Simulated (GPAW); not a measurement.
# InP (P6_3mc) in GPAW: notebook

The runs below take InP through band structure, with PBEsol, r2SCAN.

All numbers are computed with GPAW 26.7.0; they aren't measurements. Logs are shortened: lines on timing, memory, paths and dates and some standing lists are left out, and cuts for length are marked. The log counts tension as positive stress, the text compression.

### 1 The structure

The structure is hexagonal, space group P6_3mc (No. 186). Conventional cell: a = 4.168 Å, b = 4.168 Å, c = 6.840 Å, α = 90.00°, β = 90.00°, γ = 120.00°. Around In (site symmetry 3m) lie 4 P at 2.55 to 2.56 Å. P (site symmetry 3m) is surrounded by 4 In at 2.55 to 2.56 Å.

Measurements of this composition are mostly on another form, of space group No. 216.

### 2 Band structure, PBEsol

run.py

```python
from ase import Atoms
from ase.dft.bandgap import bandgap
from ase.io import write
from ase.units import GPa
from gpaw import GPAW, PW, setup_paths

setup_paths.insert(0, '.')

atoms = Atoms(['In', 'In', 'P', 'P'],
              cell=[[4.1681106533, 0.0, 0.0],
                    [-2.0840553266, 3.6096897115, 0.0],
                    [0.0, 0.0, 6.83999007]],
              scaled_positions=[[0.3333333333, 0.6666666667, 0.00019625],
                                [0.6666666667, 0.3333333333, 0.50019625],
                                [0.3333333333, 0.6666666667, 0.37480475],
                                [0.6666666667, 0.3333333333, 0.87480475]],
              pbc=True)

calc = GPAW(mode=PW(600),
            xc='PBEsol',
            kpts={'size': (6, 6, 3), 'gamma': True},
            occupations={'name': 'fermi-dirac', 'width': 0.05},
            nbands=31,
            convergence={'density': 1e-05, 'energy': 1e-05},
            maxiter=150,
            txt='gpaw.txt')
atoms.calc = calc
energy = atoms.get_potential_energy()
forces = atoms.get_forces()
stress = atoms.get_stress()
calc.write('gs.gpw')
write('result.traj', atoms)
print(f'Energy: {energy:.6f} eV')
print('Forces (eV/A):')
print(forces.round(4))
print('Stress (GPa):', (stress / GPa).round(3))
print('Fermi level:', round(calc.get_fermi_level(), 4), 'eV')
print(f'Gap: {bandgap(calc)[0]:.4f} eV, direct: {bandgap(calc, direct=True)[0]:.4f} eV')

path = atoms.cell.bandpath('GMKGALHA,LM,KH', npoints=100, eps=1e-4)
bs_calc = calc.fixed_density(kpts=path, symmetry='off', nbands=51,
                             convergence={'bands': 'CBM+6.0', 'eigenstates': 1e-6}, txt='bands.txt')
bs = bs_calc.band_structure()
bs.write('bs.json')
print(f'Gap on the path: {bandgap(bs_calc)[0]:.4f} eV')
```

Potentials or basis: PAW data sets generated in the run's folder for this functional, pw.

Started as:

```
$ gpaw-setup -f PBEsol In P
$ OMP_NUM_THREADS=1 python run.py
```

gpaw.txt:

```text
__  _  _
 | _ |_)|_||  |
 |__||  | ||/\| - 26.7.0

Input parameters:
  mode=PW(ecut=600.0),
  convergence={'density': 1e-05, 'energy': 1e-05},
  kpts=MonkhorstPack(size=(6, 6, 3), gamma=True),
  maxiter=150,
  nbands=31,
  occupations=Occupations(name='fermi-dirac', width=0.05),
  xc=XC(name='PBEsol')

Diagonalizing LCAO Hamiltonian
Converting LCAO to pw mode

            P

            In
        P

        In

Atoms  # Å, Bohr magnetons
|   | symbol |         x |        y |        z |    initial magnetic moments |
|---|--------|-----------|----------|----------|-----------------------------|
| 0 |     In | -0.000000 | 2.406460 | 0.001342 | ( 0.0000,  0.0000,  0.0000) |
| 1 |     In |  2.084055 | 1.203230 | 3.421337 | ( 0.0000,  0.0000,  0.0000) |
| 2 |      P | -0.000000 | 2.406460 | 2.563661 | ( 0.0000,  0.0000,  0.0000) |
| 3 |      P |  2.084055 | 1.203230 | 5.983656 | ( 0.0000,  0.0000,  0.0000) |

Unit cell  # Å
| periodic |         x |        y |        z |  lengths |     angles |
|----------|-----------|----------|----------|----------|------------|
|      yes |  4.168111 | 0.000000 | 0.000000 | 4.168111 |  90.000000 |
|      yes | -2.084055 | 3.609690 | 0.000000 | 4.168111 |  90.000000 |
|      yes |  0.000000 | 0.000000 | 6.839990 | 6.839990 | 120.000000 |

Number of symmetries: 6
Symmetry operations  # r_c * U_cc + t_c -> r_c
|   | kind |            matrix            |
|---|------|------------------------------|
| 0 |  σ   |  1, 1, 0,  0,-1, 0,  0, 0, 1 |
| 1 |  E   |  1, 0, 0,  0, 1, 0,  0, 0, 1 |
| 2 |  C3  |  0, 1, 0, -1,-1, 0,  0, 0, 1 |
| 3 |  σ   |  0,-1, 0, -1, 0, 0,  0, 0, 1 |
| 4 |  σ   | -1, 0, 0,  1, 1, 0,  0, 0, 1 |
| 5 |  C3  | -1,-1, 0,  1, 0, 0,  0, 0, 1 |

BZ-sampling:
  Number of BZ points: 108
  Number of IBZ points: 17

  Monkhorst-Pack size: [6, 6, 3]
  Monkhorst-Pack shift: [0.08333333333333333, 0.08333333333333333, 0.0]

K-points  # in reciprocal-cell coordinates
|     |                                coordinates |     weight |
|-----|--------------------------------------------|------------|
|   0 | (  0.00000000,   0.00000000,   0.00000000) | 0.00925926 |
|   1 | (  0.00000000,   0.00000000,   0.33333333) | 0.01851852 |
|   2 | (  0.16666667,   0.00000000,  -0.33333333) | 0.05555556 |
|   3 | (  0.16666667,   0.00000000,   0.00000000) | 0.05555556 |
|   4 | (  0.16666667,   0.00000000,   0.33333333) | 0.05555556 |
|   5 | (  0.33333333,  -0.16666667,   0.00000000) | 0.05555556 |
|   6 | (  0.33333333,  -0.16666667,   0.33333333) | 0.11111111 |
|   7 | (  0.33333333,   0.00000000,  -0.33333333) | 0.05555556 |
|   8 | (  0.33333333,   0.00000000,   0.00000000) | 0.05555556 |
|   9 | (  0.33333333,   0.00000000,   0.33333333) | 0.05555556 |
| ... |                                            |            |
|  16 | (  0.50000000,   0.50000000,   0.33333333) | 0.05555556 |

Plane wave coefficients: 3450
Cutoff: 600.0 eV

Spin-components: 1 (collinear spins)
Bands:           31
Projectors:      22
Spin-degeneracy: 2
Datatype:        complex128

Parallelization:
  kpt:    1
  domain: 1
  band:   1

Density:
  Valence electrons: 36.0
  Components: 1
  Grid points: [24 24 40]
  Charge: 0.0  # |e|

Potential:
  Grid points: [24 24 40]

species:
  In:
    name:    Indium
    Z:       49.0
    valence: 13
    core:    36
    charge:  0.0  # [|e|]
    compensation charges:
      type: gauss
      rc: 0.36  # [Å]
      lmax: 2
    cutoffs:
      filter: 2.09  # [Å]
      core: 2.48  # [Å]
    projectors
    | kind |    occ | energy [eV] | rcut [Å] |
    |------|--------|-------------|----------|
    |   5s |  2.000 |      -8.248 |    1.185 |
    |   5p |  1.000 |      -2.521 |    1.244 |
    |   4d | 10.000 |     -18.596 |    1.148 |
    |    s |        |      18.964 |    1.185 |
    |    p |        |      24.691 |    1.244 |
    |    d |        |       8.615 |    1.148 |

    Using partial waves for In as LCAO basis

  P:
    name:    Phosphorus
    Z:       15.0
    valence: 5
    core:    10
    charge:  0.0  # [|e|]
    compensation charges:
      type: gauss
      rc: 0.30  # [Å]
      lmax: 2
    cutoffs:
      filter: 1.69  # [Å]
      core: 1.81  # [Å]
    projectors
    | kind |    occ | energy [eV] | rcut [Å] |
    |------|--------|-------------|----------|
    |   3s |  2.000 |     -13.916 |    0.953 |
    |   3p |  3.000 |      -5.479 |    0.953 |
    |    s |        |      13.296 |    0.953 |
    |    p |        |      21.732 |    0.953 |
    |    d |        |       0.000 |    0.953 |

    Using partial waves for P as LCAO basis

Reference energy: -338379.001931  # eV

eigensolver:
[... 26 lines left out ...]
convergence criteria:
- Maximum integral of absolute [dens]ity change: 1e-05 electrons / valence electron
- Maximum [total energy] change in last 3 cyles: 1e-05 eV / valence electron
- Maximum integral of absolute [eigenst]ate change: 4e-08 eV^2 / valence electron
maximum number of iterations: 150

SCF iterations
|iter     | |      energy | eigst |  dens |
|---------|-|-------------|-------|-------|
|iter:   1| |  -19.416296 | -0.27 |       |
|iter:   2| |  -19.276026 | -2.16 | -1.13 |
|iter:   3| |  -18.731631 | -1.71 | -1.17 |
|iter:   4| |  -18.723553 | -3.16 | -1.75 |
|iter:   5| |  -18.722907 | -3.95 | -2.29 |
|iter:   6| |  -18.722976 | -5.23 | -3.01 |
|iter:   7| |  -18.722984c| -6.28 | -3.54 |
|iter:   8| |  -18.722983c| -7.26 | -4.21 |
|iter:   9| |  -18.722983c| -8.43c| -4.74 |
|iter:  10| |  -18.722983c| -8.89c| -5.43c|

Converged in 10 steps
Energy contributions relative to reference atoms: (reference = -338379.001931)

Energy contributions:
  Kinetic:          36.951374
  Coulomb:         -34.496776
  Zero:              0.245512
  External:          0.000000
  Xc:              -21.423058
  Entropy:          -0.000071
  Spinorbit:         0.000000
  ----------------------------
  Free energy:     -18.723018
  Extrapolated:    -18.722983

dipole moment: (-0.000005, 0.000006, -19.796311)  # |e|*Ang

Fermi level: 4.932
Eigenvalues  # (at kpt = [0.000, 0.000, 0.000])
| band index |      eig [eV] | occ [0-2] |
|------------|---------------|-----------|
|          0 |        -9.563 |     2.000 |
|        ... |               |           |
|         10 |        -6.818 |     2.000 |
|         11 |        -5.127 |     2.000 |
|         12 |        -1.104 |     2.000 |
|         13 |         3.609 |     2.000 |
|         14 |         3.609 |     2.000 |
|         15 |         4.528 |     1.999 |
[... 8 lines left out ...]
|         24 |         9.990 |     0.000 |
|         25 |        12.123 |     0.000 |
|        ... |               |           |
|         30 |        14.146 |     0.000 |

Gap: 0.554 eV
Transition (v -> c):
  (s=0, k=0, n=17, [0.00, 0.00, 0.00]) -> (s=0, k=0, n=18, [0.00, 0.00, 0.00])
No difference between direct/indirect transitions

Forces  # eV/Ang
|        x |        y |        z |
|----------|----------|----------|
|  0.00000 |  0.00000 | -0.00009 |  # In   0
| -0.00000 |  0.00000 | -0.00022 |  # In   1
|  0.00000 | -0.00000 |  0.00002 |  # P    2
|  0.00000 |  0.00000 |  0.00018 |  # P    3

Stress tensor  # eV/Ang^3
|         x |         y |        z |
|-----------|-----------|----------|
|  0.006985 | -0.000000 | 0.000000 |
| -0.000000 |  0.006985 | 0.000000 |
|  0.000000 |  0.000000 | 0.007086 |

# Writing to gs.gpw (mode='')
```

It took 3.8 min on 1 thread of Arm Neoverse V1, shared host; peak memory 0.61 GiB.

What came out:

```
Free energy             : -18.7230 eV
Pressure                : -1.1 GPa
Band gap on the k mesh  : 0.55 eV, direct
Band gap along the path : 0.55 eV, direct
```

Levels at the corners of the path, in eV from the valence-band top:
| point | band 14 | band 15 | band 16 | band 17 | band 18 | band 19 | band 20 | band 21 | band 22 | band 23 |
| --- | --- | --- | --- | --- | --- | --- | --- | --- | --- | --- |
| Γ | -1.03 | -1.03 | -0.11 | 0.00 | 0.00 | 0.55 | 1.09 | 3.85 | 3.85 | 4.14 |
| M | -4.90 | -3.48 | -2.32 | -1.96 | -1.00 | 1.75 | 2.42 | 3.58 | 4.68 | 5.48 |
| K | -5.26 | -3.88 | -2.55 | -2.55 | -2.31 | 2.50 | 4.18 | 4.18 | 6.15 | 6.15 |
| Γ | -1.03 | -1.03 | -0.11 | 0.00 | 0.00 | 0.55 | 1.09 | 3.85 | 3.85 | 4.14 |
| A | -3.51 | -0.57 | -0.57 | -0.57 | -0.57 | 1.66 | 1.66 | 4.45 | 4.45 | 4.45 |
| L | -5.70 | -1.81 | -1.81 | -1.75 | -1.75 | 1.65 | 1.65 | 3.21 | 3.21 | 6.48 |
| H | -5.67 | -3.24 | -3.24 | -1.45 | -1.45 | 2.42 | 2.42 | 4.55 | 4.55 | 5.47 |
| A | -3.51 | -0.57 | -0.57 | -0.57 | -0.57 | 1.66 | 1.66 | 4.45 | 4.45 | 4.45 |
| L | -5.70 | -1.81 | -1.81 | -1.75 | -1.75 | 1.65 | 1.65 | 3.21 | 3.21 | 6.48 |
| M | -4.90 | -3.48 | -2.32 | -1.96 | -1.00 | 1.75 | 2.42 | 3.58 | 4.68 | 5.48 |
| K | -5.26 | -3.88 | -2.55 | -2.55 | -2.31 | 2.50 | 4.18 | 4.18 | 6.15 | 6.15 |
| H | -5.67 | -3.24 | -3.24 | -1.45 | -1.45 | 2.42 | 2.42 | 4.55 | 4.55 | 5.47 |

Caveat: spin-orbit coupling is left out, which moves the levels of the heavy elements. PBEsol gaps usually lie below the measured ones, often by a third to a half.

### 3 Band structure, r2SCAN

Edit run.py of step 2 so:

```diff
@@ -4,5 +4,3 @@
 from ase.units import GPa
-from gpaw import GPAW, PW, setup_paths
-
-setup_paths.insert(0, '.')
+from gpaw import GPAW, PW
 
@@ -19,3 +17,3 @@
 calc = GPAW(mode=PW(600),
-            xc='PBEsol',
+            xc='MGGA_X_R2SCAN+MGGA_C_R2SCAN',
             kpts={'size': (6, 6, 3), 'gamma': True},
```

Potentials or basis: GPAW PAW data sets (gpaw-data 1.2.1), pw.

Started as:

```
$ OMP_NUM_THREADS=1 python run.py
```

gpaw.txt:

```text
__  _  _
 | _ |_)|_||  |
 |__||  | ||/\| - 26.7.0

Input parameters:
  mode=PW(ecut=600.0),
  convergence={'density': 1e-05, 'energy': 1e-05},
  kpts=MonkhorstPack(size=(6, 6, 3), gamma=True),
  maxiter=150,
  nbands=31,
  occupations=Occupations(name='fermi-dirac', width=0.05),
  xc=XC(name='MGGA_X_R2SCAN+MGGA_C_R2SCAN')

Diagonalizing LCAO Hamiltonian
Converting LCAO to pw mode

            P

            In
        P

        In

Atoms  # Å, Bohr magnetons
|   | symbol |         x |        y |        z |    initial magnetic moments |
|---|--------|-----------|----------|----------|-----------------------------|
| 0 |     In | -0.000000 | 2.406460 | 0.001342 | ( 0.0000,  0.0000,  0.0000) |
| 1 |     In |  2.084055 | 1.203230 | 3.421337 | ( 0.0000,  0.0000,  0.0000) |
| 2 |      P | -0.000000 | 2.406460 | 2.563661 | ( 0.0000,  0.0000,  0.0000) |
| 3 |      P |  2.084055 | 1.203230 | 5.983656 | ( 0.0000,  0.0000,  0.0000) |

Unit cell  # Å
| periodic |         x |        y |        z |  lengths |     angles |
|----------|-----------|----------|----------|----------|------------|
|      yes |  4.168111 | 0.000000 | 0.000000 | 4.168111 |  90.000000 |
|      yes | -2.084055 | 3.609690 | 0.000000 | 4.168111 |  90.000000 |
|      yes |  0.000000 | 0.000000 | 6.839990 | 6.839990 | 120.000000 |

Number of symmetries: 6
Symmetry operations  # r_c * U_cc + t_c -> r_c
|   | kind |            matrix            |
|---|------|------------------------------|
[... 141 lines left out ...]
|iter:   1| |  -57.232739 | -0.21 |       |
|iter:   2| |  -53.442530 | -1.16 | -1.17 |
|iter:   3| |-2495567.324491 | +5.50 | -1.14 |
|iter:   4| |  -27.668805 | +1.97 | +1.98 |
|iter:   5| |  -52.991759 | +0.66 | -0.59 |
|iter:   6| |  -53.177559 | -1.11 | -1.85 |
|iter:   7| |  -53.173873 | -2.87 | -1.94 |
|iter:   8| |  -53.171449 | -4.00 | -2.23 |
|iter:   9| |  -53.170887 | -5.04 | -2.54 |
|iter:  10| |  -53.170328 | -5.02 | -2.66 |
|iter:  11| |  -53.170063 | -4.91 | -2.90 |
|iter:  12| |  -53.170057c| -6.06 | -3.61 |
|iter:  13| |  -53.170057c| -7.47c| -4.26 |
|iter:  14| |  -53.170057c| -7.93c| -4.69 |
|iter:  15| |  -53.170057c| -8.15c| -5.02c|

Converged in 15 steps
Energy contributions relative to reference atoms: (reference = -338556.666638)

Energy contributions:
  Kinetic:          49.415989
  Coulomb:         -45.198155
  Zero:              0.100328
  External:          0.000000
  Xc:              -57.488219
  Entropy:          -0.000001
  Spinorbit:         0.000000
  ----------------------------
  Free energy:     -53.170057
  Extrapolated:    -53.170057

dipole moment: (0.000001, 0.000002, -19.670847)  # |e|*Ang

Fermi level: 5.120
Eigenvalues  # (at kpt = [0.000, 0.000, 0.000])
| band index |      eig [eV] | occ [0-2] |
|------------|---------------|-----------|
|          0 |       -10.174 |     2.000 |
|        ... |               |           |
|         10 |        -7.352 |     2.000 |
|         11 |        -5.605 |     2.000 |
|         12 |        -1.267 |     2.000 |
|         13 |         3.509 |     2.000 |
|         14 |         3.509 |     2.000 |
|         15 |         4.452 |     2.000 |
[... 8 lines left out ...]
|         24 |        10.374 |     0.000 |
|         25 |        12.666 |     0.000 |
|        ... |               |           |
|         30 |        14.644 |     0.000 |

Gap: 1.085 eV
Transition (v -> c):
  (s=0, k=0, n=17, [0.00, 0.00, 0.00]) -> (s=0, k=0, n=18, [0.00, 0.00, 0.00])
No difference between direct/indirect transitions

Forces  # eV/Ang
|        x |        y |        z |
|----------|----------|----------|
|  0.00000 | -0.00000 |  0.00425 |  # In   0
| -0.00000 |  0.00000 |  0.00434 |  # In   1
|  0.00000 |  0.00000 | -0.00374 |  # P    2
| -0.00000 |  0.00000 | -0.00378 |  # P    3

Stress tensor  # eV/Ang^3
|         x |         y |        z |
|-----------|-----------|----------|
|  0.000478 | -0.000000 | 0.000000 |
| -0.000000 |  0.000478 | 0.000000 |
|  0.000000 |  0.000000 | 0.000328 |

# Writing to gs.gpw (mode='')
```

Run time: 12 min. Hardware: 1 thread of Arm Neoverse V1, shared host; peak memory 0.71 GiB.

What came out:

```yaml
Free_energy: -53.1701 eV
Pressure: -0.1 GPa
Largest_force: 0.004 eV/Å
Band_gap_on_the_k_mesh: 1.08 eV, direct
Band_gap_along_the_path: 1.08 eV, direct
```

Forces in eV/Å, atoms in the order of the input:
```
In   0.000  0.000  0.004
In   0.000  0.000  0.004
P    0.000  0.000 -0.004
P    0.000  0.000 -0.004
```

Levels at the corners of the path, in eV from the valence-band top:
| point | band 14 | band 15 | band 16 | band 17 | band 18 | band 19 | band 20 | band 21 | band 22 | band 23 |
| --- | --- | --- | --- | --- | --- | --- | --- | --- | --- | --- |
| Γ | -1.05 | -1.05 | -0.11 | 0.00 | 0.00 | 1.08 | 1.54 | 4.26 | 4.26 | 4.57 |
| M | -4.95 | -3.54 | -2.38 | -1.97 | -1.03 | 2.11 | 2.87 | 3.92 | 5.09 | 5.99 |
| K | -5.31 | -3.95 | -2.59 | -2.59 | -2.35 | 2.82 | 4.62 | 4.62 | 6.65 | 6.66 |
| Γ | -1.05 | -1.05 | -0.11 | 0.00 | 0.00 | 1.08 | 1.54 | 4.26 | 4.26 | 4.57 |
| A | -3.51 | -0.58 | -0.58 | -0.58 | -0.58 | 2.13 | 2.13 | 4.87 | 4.87 | 4.87 |
| L | -5.77 | -1.84 | -1.84 | -1.79 | -1.79 | 2.04 | 2.04 | 3.61 | 3.61 | 6.99 |
| H | -5.74 | -3.29 | -3.29 | -1.49 | -1.49 | 2.86 | 2.86 | 4.95 | 4.95 | 5.98 |
| A | -3.51 | -0.58 | -0.58 | -0.58 | -0.58 | 2.13 | 2.13 | 4.87 | 4.87 | 4.87 |
| L | -5.77 | -1.84 | -1.84 | -1.79 | -1.79 | 2.04 | 2.04 | 3.61 | 3.61 | 6.99 |
| M | -4.95 | -3.54 | -2.38 | -1.97 | -1.03 | 2.11 | 2.87 | 3.92 | 5.09 | 5.99 |
| K | -5.31 | -3.95 | -2.59 | -2.59 | -2.35 | 2.82 | 4.62 | 4.62 | 6.65 | 6.66 |
| H | -5.74 | -3.29 | -3.29 | -1.49 | -1.49 | 2.86 | 2.86 | 4.95 | 4.95 | 5.98 |

Caveat: the PAW data sets were made with another functional, which shifts forces and pressure a little; spin-orbit coupling is left out, which moves the levels of the heavy elements.

(Part 1 of 2 ends here.)
